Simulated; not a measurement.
# Na3MgPCO7: field gradients as cell or settings change

More tests of how the quadrupolar parameters of Na3MgPCO7 respond to changes of cell, atoms or settings. The cell is an entry of the Crystallography Open Database (COD; perhaps a calculated or model structure). Its positions were relaxed in an earlier run. Planned: atom 11 (C) moved by 0.05 Å.

Method: DFT, PBE, plane-wave PAW, default files, scalar-relativistic.

### 1 Starting point

It takes space group P2_1/m (No. 11, monoclinic). Conventional cell: a = 5.156 Å, b = 6.616 Å, c = 8.827 Å, α = 90.00°, β = 90.31°, γ = 90.00°. Around Na (site symmetry 1) lie 6 O at 2.29 to 2.59 Å. Na (site symmetry m) is surrounded by 5 O at 2.32 to 2.54 Å. Around Mg (site symmetry m) lie 6 O at 2.02 to 2.23 Å. Around P (site symmetry m) lie 4 O at 1.55 to 1.56 Å. Around C (site symmetry m) lie 3 O at 1.29 to 1.30 Å. O (site symmetry m) has 1 C at 1.30 Å as nearest neighbours. O (site symmetry m) is surrounded by 1 C at 1.29 Å. Only part of the 11 independent sites is listed.

Structure file:

```cif
data_structure
_symmetry_space_group_name_H-M 'P 1'
_symmetry_Int_Tables_number 1
_cell_length_a 5.1560
_cell_length_b 6.6165
_cell_length_c 8.8266
_cell_angle_alpha 90.000
_cell_angle_beta 90.308
_cell_angle_gamma 90.000
_cell_volume 301.11
loop_
_atom_site_label
_atom_site_type_symbol
_atom_site_fract_x
_atom_site_fract_y
_atom_site_fract_z
_atom_site_occupancy
Na1 Na 0.74879 0.99430 0.26505 1
Na2 Na 0.25121 0.49430 0.73495 1
Na3 Na 0.25121 0.00570 0.73495 1
Na4 Na 0.74879 0.50570 0.26505 1
Na5 Na 0.76297 0.25000 0.91840 1
Na6 Na 0.23703 0.75000 0.08160 1
Mg1 Mg 0.78218 0.75000 0.64656 1
Mg2 Mg 0.21782 0.25000 0.35344 1
P1 P 0.70736 0.25000 0.58515 1
P2 P 0.29264 0.75000 0.41485 1
C1 C 0.72995 0.75000 0.93685 1
C2 C 0.27005 0.25000 0.06315 1
O1 O 0.95735 0.75000 0.87474 1
O2 O 0.04265 0.25000 0.12526 1
O3 O 0.52670 0.75000 0.84924 1
O4 O 0.47330 0.25000 0.15076 1
O5 O 0.70627 0.75000 0.08218 1
O6 O 0.29373 0.25000 0.91782 1
O7 O 0.77930 0.43832 0.68195 1
O8 O 0.22070 0.93832 0.31805 1
O9 O 0.22070 0.56168 0.31805 1
O10 O 0.77930 0.06168 0.68195 1
O11 O 0.85033 0.25000 0.43166 1
O12 O 0.14967 0.75000 0.56834 1
O13 O 0.59090 0.75000 0.44615 1
O14 O 0.40910 0.25000 0.55385 1
```

The earlier run gave: gap on the mesh 4.71 eV, largest force 0.014 eV/Å, pressure 2.5 GPa.

The printed gradients, by site:

| site | atoms | first shell | V_zz (10²¹ V/m²) | η | C_Q (MHz) |
| --- | --- | --- | --- | --- | --- |
| Na1 | 1, 2, 3, 4 | 7 O at 2.29–2.79 Å | -0.95 | 0.43 | -2.40 (²³Na) |
| Na5 | 5, 6 | 6 O at 2.32–2.74 Å | 1.74 | 0.77 | 4.37 (²³Na) |
| Mg | 7, 8 | 6 O at 2.02–2.23 Å | 0.58 | 0.13 | 2.80 (²⁵Mg) |
| P | 9, 10 | 4 O at 1.55–1.56 Å | 0.29 | 0.76 | – |
| C | 11, 12 | 3 O at 1.29–1.30 Å | 2.52 | 0.02 | – |
| O13 | 13, 14 | 1 C at 1.30 Å, 1 Mg at 2.20 Å, 1 Na at 2.32 Å; also 2 Na at 2.59 Å | 11.57 | 0.83 | -7.16 (¹⁷O) |
| O15 | 15, 16 | 1 C at 1.30 Å, 1 Mg at 2.23 Å, 2 Na at 2.43 Å; also 1 Na at 2.54 Å | 11.75 | 0.75 | -7.27 (¹⁷O) |
| O17 | 17, 18 | 1 C at 1.29 Å, 3 Na at 2.29–2.42 Å; also 1 Na at 2.74 Å | 11.74 | 0.94 | -7.26 (¹⁷O) |
| O19 | 19, 20, 21, 22 | 1 P at 1.55 Å, 1 Mg at 2.09 Å, angle 135°; also 3 Na at 2.43–2.79 Å | 8.59 | 0.07 | -5.31 (¹⁷O) |
| O23 | 23, 24 | 1 P at 1.55 Å, 1 Mg at 2.02 Å; also 2 Na at 2.30 Å, 1 Mg at 3.33 Å | 8.93 | 0.09 | -5.52 (¹⁷O) |
| O25 | 25, 26 | 1 P at 1.56 Å, 1 Mg at 2.02 Å, angle 129°; also 2 Na at 2.42 Å | 8.69 | 0.22 | -5.38 (¹⁷O) |

Conventions: |V_zz| ≥ |V_yy| ≥ |V_xx|, η = (V_xx − V_yy)/V_zz, C_Q = eQV_zz/h. Nuclear quadrupole moments: year-2017 set (Pyykkö). A dash under C_Q marks elements without a common quadrupolar isotope.

### 2 Atom 11 (C) moved by 0.05 Å

Input file input.yaml:

```yaml
crystal:
  lattice:
    - [5.15605, 0.0, 0.0]
    - [0.0, 6.61646, 0.0]
    - [-0.0474637333, 0.0, 8.8265023849]
  atoms:
    - { symbol: Na, position: [0.748788643, 0.9942986946, 0.2650517438] }
    - { symbol: Na, position: [0.251211357, 0.4942986946, 0.7349482562] }
    - { symbol: Na, position: [0.251211357, 0.0057013054, 0.7349482562] }
    - { symbol: Na, position: [0.748788643, 0.5057013054, 0.2650517438] }
    - { symbol: Na, position: [0.7629731576, 0.25, 0.9183991028] }
    - { symbol: Na, position: [0.2370268424, 0.75, 0.0816008972] }
    - { symbol: Mg, position: [0.7821821563, 0.75, 0.6465601933] }
    - { symbol: Mg, position: [0.2178178437, 0.25, 0.3534398067] }
    - { symbol: P, position: [0.7073625608, 0.25, 0.5851530399] }
    - { symbol: P, position: [0.2926374392, 0.75, 0.4148469601] }
    - { symbol: C, position: [0.7396458531, 0.75, 0.9368530415] }
    - { symbol: C, position: [0.2700514927, 0.25, 0.0631469585] }
    - { symbol: O, position: [0.9573505606, 0.75, 0.8747423096] }
    - { symbol: O, position: [0.0426494394, 0.25, 0.1252576904] }
    - { symbol: O, position: [0.5267025568, 0.75, 0.8492446195] }
    - { symbol: O, position: [0.4732974432, 0.25, 0.1507553805] }
    - { symbol: O, position: [0.7062662892, 0.75, 0.0821763371] }
    - { symbol: O, position: [0.2937337108, 0.25, 0.9178236629] }
    - { symbol: O, position: [0.7792995913, 0.4383202358, 0.6819528075] }
    - { symbol: O, position: [0.2207004087, 0.9383202358, 0.3180471925] }
    - { symbol: O, position: [0.2207004087, 0.5616797642, 0.3180471925] }
    - { symbol: O, position: [0.7792995913, 0.0616797642, 0.6819528075] }
    - { symbol: O, position: [0.8503322947, 0.25, 0.4316595305] }
    - { symbol: O, position: [0.1496677053, 0.75, 0.5683404695] }
    - { symbol: O, position: [0.5908972141, 0.75, 0.4461536632] }
    - { symbol: O, position: [0.4091027859, 0.25, 0.5538463368] }
kpoints:
  mp_grid: { grid: [4, 3, 3] }
scf:
  occupations: { method: fermi_dirac, width: 0.02 }
hamiltonian:
  xc: pbe
  pseudopotentials: { kind: paw }
output:
  forces: true
  stress: true
  populations: true
  efg:
    quadrupole_moments_barn: { Na: 0.104, Mg: 0.1994, O: -0.02558 }
    contact_densities: true
```

Launch:

```console
$ dft run input.yaml --threads 1 --pin off --max-ram 3072MiB --backend cpu --events-out ev --progress --plain --runs-dir out
```

The program printed:

```text
Warning: RAYON_NUM_THREADS=1 ignored (pool sized by the plan → 1); use --threads N
Engine: dft, aarch64-unknown-linux-gnu
Pseudopotentials: kind: paw
Pseudopotential: Na, paw, valence charge 9, recommended cutoff 420 eV (normal), Na.paw
Pseudopotential: Mg, paw, valence charge 10, recommended cutoff 420 eV (normal), Mg.paw
Pseudopotential: P, paw, valence charge 5, recommended cutoff 420 eV (normal), P.paw
Pseudopotential: C, paw, valence charge 4, recommended cutoff 420 eV (normal), C.paw
Pseudopotential: O, paw, valence charge 6, recommended cutoff 420 eV (normal), O.paw
Functional definition: PBE
  parameter kappa = 0.804
  parameter beta = 0.06672455060314922
  exchange = pbe_x(kappa = kappa, mu = beta*pi^2/3)
  correlation = pbe_c(beta = beta)
Crystal: 26 atoms, lattice volume = 301.114 Å³
Basis set: ecut = 420 eV, 5889 PW (Γ), exchange–correlation on 72×90×120 points (8 copies of the dense FFT grid, shifted against one another)
Bands: 114, of which v1, the nominal top of the filled ones, is band 88 counted from 1 (87 counted from 0)
Symmetry: 2 space group operations
Space group: Pm (ITA 6), of the structure as read, at distance tolerance 6.7e-5 Å
k-points: 14 of 36 (time reversal used)
Non-local potential: Na, projectors of the file, l = 0: 3, l = 1: 2, l = 2: 1
Non-local potential: Mg, projectors of the file, l = 0: 3, l = 1: 2, l = 2: 1
Non-local potential: P, projectors of the file, l = 0: 2, l = 1: 2, l = 2: 2
Non-local potential: C, projectors of the file, l = 0: 2, l = 1: 2, l = 2: 1
Non-local potential: O, projectors of the file, l = 0: 2, l = 1: 2, l = 2: 1
PAW form: soft (Blöchl's): semilocal exchange-correlation on the pseudo side does not see the compensation charge
PAW one-centre angular grid: Na, 110 points (default); XC on 64 Gauss nodes
PAW one-centre angular grid: Mg, 110 points (default); XC on 64 Gauss nodes
PAW one-centre angular grid: P, 110 points (default); XC on 64 Gauss nodes
PAW one-centre angular grid: C, 110 points (default); XC on 64 Gauss nodes
PAW one-centre angular grid: O, 110 points (default); XC on 64 Gauss nodes
Initial density: superposition of atomic densities (neutral atoms: chi_scale 0, normalization atom), corrected by the library's trained network
Initial wavefunctions: pseudopotential atomic-orbital guess
Functional: x = pbe(κ = 0.804, μ = 0.2195149727645171), c = pbe(β = 0.06672455060314922)
SCF iter   1: F=—  HF=-22744.734977 eV  |F-HF|=—  |Δ(HF+E_count)|=         —  Δρ=1.74e-3  dr2=9.67e-3  ethr=1.77e-3  ⟨swp⟩=6.8  Hψ=7284  notcnv=0  defer=59
preconditioner: auto → Resta (q_TF=auto, 2.495 Å⁻¹)  ε∞=2.7  [insulator: Δε(μ)=4.650 eV  Ē_g=19.867 eV  σ=0.020 eV  W_gap=1.00  n_scr=78 (ndim 8)  ℏωp=26.0 eV  f_vac=0.101  D(μ)=0.00/eV (n_scr^D=0)  ε∞_Penn≈2.7]
SCF iter   2: F=—  HF=-22744.733685 eV  |F-HF|=—  |Δ(HF+E_count)|=   1.29e-3  Δρ=9.25e-4  dr2=3.42e-3  ethr=5.50e-6  ⟨swp⟩=3.5  Hψ=3413  notcnv=0  defer=300
SCF iter   3: F=—  HF=-22744.734421 eV  |F-HF|=—  |Δ(HF+E_count)|=   7.36e-4  Δρ=4.89e-4  dr2=8.31e-4  ethr=1.95e-6  ⟨swp⟩=2.0  Hψ=2032  notcnv=0  defer=300
SCF iter   4: F=—  HF=-22744.734309 eV  |F-HF|=—  |Δ(HF+E_count)|=   1.12e-4  Δρ=1.55e-4  dr2=9.89e-5  ethr=4.72e-7  ⟨swp⟩=2.4  Hψ=1976  notcnv=0  defer=300
SCF iter   5: F=—  HF=-22744.734038 eV  |F-HF|=—  |Δ(HF+E_count)|=   2.70e-4  Δρ=9.99e-5  dr2=2.87e-5  ethr=5.62e-8  ⟨swp⟩=3.0  Hψ=2603  notcnv=0  defer=300
SCF iter   6: F=—  HF=-22744.734034 eV  |F-HF|=—  |Δ(HF+E_count)|=   4.05e-6  Δρ=4.05e-5  dr2=3.99e-6  ethr=1.63e-8  ⟨swp⟩=2.4  Hψ=2389  notcnv=0  defer=300
SCF iter   7: F=—  HF=-22744.734034 eV  |F-HF|=—  |Δ(HF+E_count)|=   5.48e-7  Δρ=1.30e-5  dr2=3.73e-7  ethr=2.27e-9  ⟨swp⟩=2.7  Hψ=2220  notcnv=0  defer=300
SCF iter   8: F=-22744.734034 eV  HF=-22744.734034 eV  |F-HF|=7.28e-9  |Δ(HF+E_count)|=   3.18e-7  Δρ=3.44e-6  dr2=3.06e-8  ethr=5.68e-11  ⟨swp⟩=16.3  Hψ=8852  notcnv=0
SCF 1 converged in 8 iterations: F = -22744.734034 eV  dr2 = 3.06e-8
SCF converged after 8 iterations
Free energy (F): -22744.734034 eV
Harris-Foulkes:  -22744.734034 eV  (|F-HF|=7.28e-9)
Internal energy: -22744.734034 eV  (E = F + TS)
E sigma→0 (E₀):  -22744.734034 eV
Fermi energy:    6.424813 eV
--- Per-component energies (eV) ---
  E_band       = -2178.457542
  E_kinetic    = 3706.566310
  E_local      = -16255.218308  (includes V_loc(G=0)·N_el)
  E_nonlocal   = 1669.305915
  E_hartree    = 5741.611065
  E_xc         = -1559.085814
  E_vxc        = -1953.647432  (∫ρ·V_xc dr)
  E_paw        = -5719.150701  (= ΣΔE_a)
  E_vpaw       = -828.722281  (= ΣTr[D̂ρ^β])
  E_aug_tail   = 0.034641  (compensation charges beyond the density's cutoff)
  E_ewald      = -10328.797142
  E_smearing   = -0.000000  (= −TS)
  E_closure    = -0.000000  (closes the sum)
  Σ components = -22744.734034   (vs F -22744.734034, Δ=0.00e0)
--- Forces (eV/Å), atoms counted from 1 ---
  atom   1  Na    -0.00130840     0.00062547    -0.00144572
  atom   2  Na     0.05776628     0.00435236    -0.00170963
  atom   3  Na     0.05776628    -0.00435236    -0.00170963
  atom   4  Na    -0.00130840    -0.00062547    -0.00144572
  atom   5  Na    -0.02680635     0.00000000     0.00697970
  atom   6  Na     0.10451493    -0.00000000    -0.00212664
  atom   7  Mg    -0.14865188    -0.00000000    -0.03859432
  atom   8  Mg     0.00383402     0.00000000    -0.00836784
  atom   9  P      0.01660925     0.00000000    -0.00055431
  atom  10  P      0.00873821    -0.00000000     0.00425486
  atom  11  C     -3.35030138     0.00000000     0.33519739
  atom  12  C      0.02184291    -0.00000000     0.00242327
  atom  13  O      1.72612273     0.00000000    -0.59135740
  atom  14  O     -0.01171667    -0.00000000    -0.00083167
  atom  15  O      1.04002184    -0.00000000     0.41154930
  atom  16  O     -0.00601810     0.00000000    -0.00112911
  atom  17  O      0.49173535     0.00000000    -0.14366651
  atom  18  O     -0.02238720    -0.00000000    -0.00095335
  atom  19  O      0.03407056     0.00095788     0.00574827
  atom  20  O      0.00227990     0.00031875     0.00312908
  atom  21  O      0.00227990    -0.00031875     0.00312908
  atom  22  O      0.03407056    -0.00095788     0.00574827
  atom  23  O     -0.00469270     0.00000000    -0.00214922
  atom  24  O     -0.02803643    -0.00000000     0.02394516
  atom  25  O     -0.00384800     0.00000000    -0.00609981
  atom  26  O      0.00336550    -0.00000000     0.00005239
  max |Σ_I F_I| component: 5.73e-5 eV/Å
--- Stress (GPa, compression-positive) ---
        2.695244      -0.000000      -0.633485
       -0.000000       2.648591       0.000000
       -0.633501       0.000000       2.481787
  P = ⅓ Tr σ = 2.6085 GPa (26.085 kbar)
--- PAW observables at the nuclei: V_zz in 10²¹ V/m², potentials from the cell's mean, atoms counted from 1 ---
  atom   1  Na V_zz =    -0.965859   η = 0.4265   by run symmetry: allowed   C_q = -2.4289 MHz
            electrostatic potential = -978.018913 V   contact ρ = 5904.297291 e/Å³
  atom   2  Na V_zz =    -0.948417   η = 0.5246   by run symmetry: allowed   C_q = -2.3850 MHz
            electrostatic potential = -978.013669 V   contact ρ = 5904.297314 e/Å³
  atom   3  Na V_zz =    -0.948417   η = 0.5246   by run symmetry: allowed   C_q = -2.3850 MHz
            electrostatic potential = -978.013669 V   contact ρ = 5904.297314 e/Å³
  atom   4  Na V_zz =    -0.965859   η = 0.4265   by run symmetry: allowed   C_q = -2.4289 MHz
            electrostatic potential = -978.018913 V   contact ρ = 5904.297291 e/Å³
  atom   5  Na V_zz =    +1.746120   η = 0.7720   by run symmetry: allowed   C_q = +4.3910 MHz
            electrostatic potential = -977.573507 V   contact ρ = 5904.327805 e/Å³
  atom   6  Na V_zz =    +1.729509   η = 0.6810   by run symmetry: allowed   C_q = +4.3492 MHz
            electrostatic potential = -977.559459 V   contact ρ = 5904.311613 e/Å³
  atom   7  Mg V_zz =    +0.471542   η = 0.4067   by run symmetry: allowed   C_q = +2.2735 MHz
            electrostatic potential = -1100.570075 V   contact ρ = 7795.846245 e/Å³
  atom   8  Mg V_zz =    +0.579277   η = 0.1319   by run symmetry: allowed   C_q = +2.7930 MHz
            electrostatic potential = -1100.576713 V   contact ρ = 7795.840883 e/Å³
  atom   9  P  V_zz =    +0.261645   η = 0.7186   by run symmetry: allowed
            electrostatic potential = -1488.553395 V   contact ρ = 16007.831019 e/Å³
  atom  10  P  V_zz =    +0.269547   η = 0.9088   by run symmetry: allowed
            electrostatic potential = -1488.556400 V   contact ρ = 16007.836169 e/Å³
  atom  11  C  V_zz =    +2.524523   η = 0.2336   by run symmetry: allowed
            electrostatic potential = -408.306271 V   contact ρ = 867.265945 e/Å³
  atom  12  C  V_zz =    +2.520198   η = 0.0239   by run symmetry: allowed
            electrostatic potential = -408.295254 V   contact ρ = 867.223979 e/Å³
  atom  13  O  V_zz =   -10.306345   η = 0.9953   by run symmetry: allowed   C_q = +6.3747 MHz
            electrostatic potential = -619.297122 V   contact ρ = 2156.137235 e/Å³
  atom  14  O  V_zz =   +11.561739   η = 0.8317   by run symmetry: allowed   C_q = -7.1512 MHz
            electrostatic potential = -619.544063 V   contact ρ = 2156.437595 e/Å³
  atom  15  O  V_zz =   +12.655627   η = 0.6330   by run symmetry: allowed   C_q = -7.8278 MHz
            electrostatic potential = -619.741377 V   contact ρ = 2156.675984 e/Å³
  atom  16  O  V_zz =   +11.755698   η = 0.7548   by run symmetry: allowed   C_q = -7.2712 MHz
            electrostatic potential = -619.522765 V   contact ρ = 2156.373445 e/Å³
  atom  17  O  V_zz =   +11.918630   η = 0.9125   by run symmetry: allowed   C_q = -7.3719 MHz
            electrostatic potential = -619.543795 V   contact ρ = 2156.184281 e/Å³
  atom  18  O  V_zz =   +11.739688   η = 0.9370   by run symmetry: allowed   C_q = -7.2613 MHz
            electrostatic potential = -619.521729 V   contact ρ = 2156.126295 e/Å³
  atom  19  O  V_zz =    +8.625613   η = 0.0702   by run symmetry: allowed   C_q = -5.3351 MHz
            electrostatic potential = -620.128753 V   contact ρ = 2155.878385 e/Å³
  atom  20  O  V_zz =    +8.594269   η = 0.0656   by run symmetry: allowed   C_q = -5.3157 MHz
            electrostatic potential = -620.131646 V   contact ρ = 2155.896724 e/Å³
  atom  21  O  V_zz =    +8.594269   η = 0.0656   by run symmetry: allowed   C_q = -5.3157 MHz
            electrostatic potential = -620.131646 V   contact ρ = 2155.896724 e/Å³
  atom  22  O  V_zz =    +8.625613   η = 0.0702   by run symmetry: allowed   C_q = -5.3351 MHz
            electrostatic potential = -620.128753 V   contact ρ = 2155.878385 e/Å³
  atom  23  O  V_zz =    +8.931524   η = 0.0870   by run symmetry: allowed   C_q = -5.5243 MHz
            electrostatic potential = -620.069150 V   contact ρ = 2155.399597 e/Å³
  atom  24  O  V_zz =    +8.971613   η = 0.0824   by run symmetry: allowed   C_q = -5.5491 MHz
            electrostatic potential = -620.061481 V   contact ρ = 2155.371558 e/Å³
  atom  25  O  V_zz =    +8.706927   η = 0.2195   by run symmetry: allowed   C_q = -5.3854 MHz
            electrostatic potential = -620.068571 V   contact ρ = 2155.746790 e/Å³
  atom  26  O  V_zz =    +8.703620   η = 0.2228   by run symmetry: allowed   C_q = -5.3834 MHz
            electrostatic potential = -620.060827 V   contact ρ = 2155.746885 e/Å³
--- Band table (eV; the first three rows and the last of 14) ---
  k-point 0: bands = ["-68.5360", "-68.5289", "-45.3861", "-45.3739", "-44.9672", "-44.9633", "-44.9621", "-44.9582", "-35.3164", "-35.3107", "-35.2946", "-35.2858", "-35.2778", "-35.2709", "-17.6388", "-17.5420", "-17.3630", "-17.3512", "-17.3185", "-17.3049", "-17.2463", "-17.2270", "-16.9816", "-16.9322", "-16.9237", "-16.9180", "-16.9076", "-16.9067", "-16.8996", "-16.8895", "-16.8801", "-16.8771", "-16.8604", "-16.8547", "-15.8031", "-15.6433", "-14.5733", "-14.3079", "-14.1154", "-13.7821", "-13.4270", "-13.3125", "-13.2157", "-13.1959", "-13.1743", "-13.1448", "-3.7897", "-3.4408", "-3.1991", "-2.9037", "-1.8785", "-1.7866", "-1.7362", "-1.5990", "-1.4832", "-1.3640", "-1.2126", "-0.8185", "-0.7908", "-0.6773", "-0.4559", "-0.2741", "1.0463", "1.2254", "1.4579", "1.6296", "1.6618", "1.7210", "1.9736", "2.0107", "2.1156", "2.3663", "2.4385", "2.5664", "2.5678", "2.6384", "2.7214", "2.7854", "2.8421", "3.0539", "3.2309", "3.2883", "3.3359", "3.5196", "3.7498", "3.9132", "3.9715", "4.0511", "8.7446", "9.6967", "9.9340", "10.7396", "11.7942", "12.4831", "12.6317", "13.1004", "13.4059", "13.5122", "13.5800", "13.6726", "13.8533", "13.9714", "14.1285", "14.3457", "14.4718", "14.5504", "14.7054", "14.7273", "15.1091", "15.2148", "15.2837", "15.3276", "15.4500", "15.9828"]
[... 3 lines left out ...]
--- Löwdin populations: 26 sites ---
  site symbol       q [e]
     0     Na      8.2424
     1     Na      8.2424
     2     Na      8.2424
     3     Na      8.2424
     4     Na      8.2151
     5     Na      8.2146
     6     Mg      8.3816
     7     Mg      8.3809
     8      P      2.9114
     9      P      2.9114
    10      C      3.3467
    11      C      3.3469
    12      O      6.6185
    13      O      6.6615
    14      O      6.6956
    15      O      6.6595
    16      O      6.6497
    17      O      6.6446
    18      O      6.9812
    19      O      6.9808
    20      O      6.9808
    21      O      6.9812
    22      O      6.9883
    23      O      6.9890
    24      O      6.9878
    25      O      6.9878
  spilling = 0.008610 (of n_electrons = 176.000000)
```

It took 87 s on 1 thread of Arm Neoverse V1, shared host; peak memory 0.71 GiB.

At the end: gap on the mesh 4.68 eV, largest force 3.367 eV/Å, pressure 2.6 GPa.

Beside the values of step 1 (V_zz in 10²¹ V/m²; 12 of 21 rows, with the four largest changes of size):

```csv
site,atoms,"V_zz, PBE relaxed","V_zz, moved","η, PBE relaxed","η, moved"
Na1,"1, 4",-0.95,-0.97,0.43,0.43
Na1,"2, 3",-0.95,-0.95,0.43,0.52
Na5,5,1.74,1.75,0.77,0.77
Na5,6,1.74,1.73,0.77,0.68
Mg,7,0.58,0.47,0.13,0.41
Mg,8,0.58,0.58,0.13,0.13
P,9,0.29,0.26,0.76,0.72
P,10,0.29,0.27,0.76,0.91
C,11,2.52,2.52,0.02,0.23
O13,13,11.57,-10.31,0.83,1.00
O15,15,11.75,12.66,0.75,0.63
O17,17,11.74,11.92,0.94,0.91
```

The sizes of the gradients above 0.15 moved by 0.4 % in the median, 19 % at the site that moves most (small gradients counted from 0.15; Mg, 0.58 to 0.47), with a change of sign at O13 (η is near 1 before and after, so this only swaps two nearly equal components).

### 3 Spectra that follow from step 2

These are for the changed cell of step 2 (atom 11 (C) moved by 0.05 Å, ions not relaxed; gap on the mesh 4.68 eV, largest force 3.367 eV/Å, pressure 2.6 GPa).

¹⁷O (I = 5/2, Q = -25.58 mb) in zero field: pure quadrupole lines, for atoms at rest; the first 18 of 26. Strengths are squared matrix elements for a powder, against the strongest line of the same site.

```csv
site,count,line (MHz),strength
O13,1,1.68,1.00
O13,1,1.69,1.00
O13,1,3.37,0.07
O14,1,1.69,1.00
O14,1,1.94,0.92
O14,1,3.63,0.06
O15,1,1.60,1.00
O15,1,2.20,0.82
O15,1,3.80,0.05
O16,1,1.63,1.00
O16,1,2.00,0.88
O16,1,3.63,0.06
O17,1,1.84,1.00
O17,1,1.98,0.96
O17,1,3.82,0.06
O18,1,1.84,1.00
O18,1,1.94,0.97
O18,1,3.78,0.06
```

### 4 Outcome

| quantity | value |
| --- | --- |
| state (step 1) | gap on the mesh 4.71 eV, largest force 0.014 eV/Å, pressure 2.5 GPa |
| V_zz by site, step 1 (10²¹ V/m²) | O15 11.75, C 2.52, Na5 1.74, Mg 0.58, P 0.29 (the largest of each element) |
| largest C_Q in size, step 1 | 7.27 MHz, ¹⁷O at O15 |
| step 2 (atom 11 (C) moved by 0.05 Å) against step 1 | 0.4 % in the median, 19 % at the site that moves most (small gradients counted from 0.15; Mg, 0.58 to 0.47), with a change of sign at O13 (η is near 1 before and after, so this only swaps two nearly equal components) |

What this shows: Site O15 (1 C at 1.30 Å, 1 Mg at 2.23 Å, 2 Na at 2.43 Å; also 1 Na at 2.54 Å) carries the largest gradient. Against step 1, step 2 (atom 11 (C) moved by 0.05 Å) moves the gradients by up to 19 % in size at the worst site (0.4 % in the median). For step 2: the highest ¹⁷O quadrupole line lies at 3.82 MHz, for nuclei at rest; thermal motion mostly lowers such lines a little.

These are semilocal Kohn-Sham gaps, which aren't the measured quantity. Such gaps usually fall short of the measured ones.
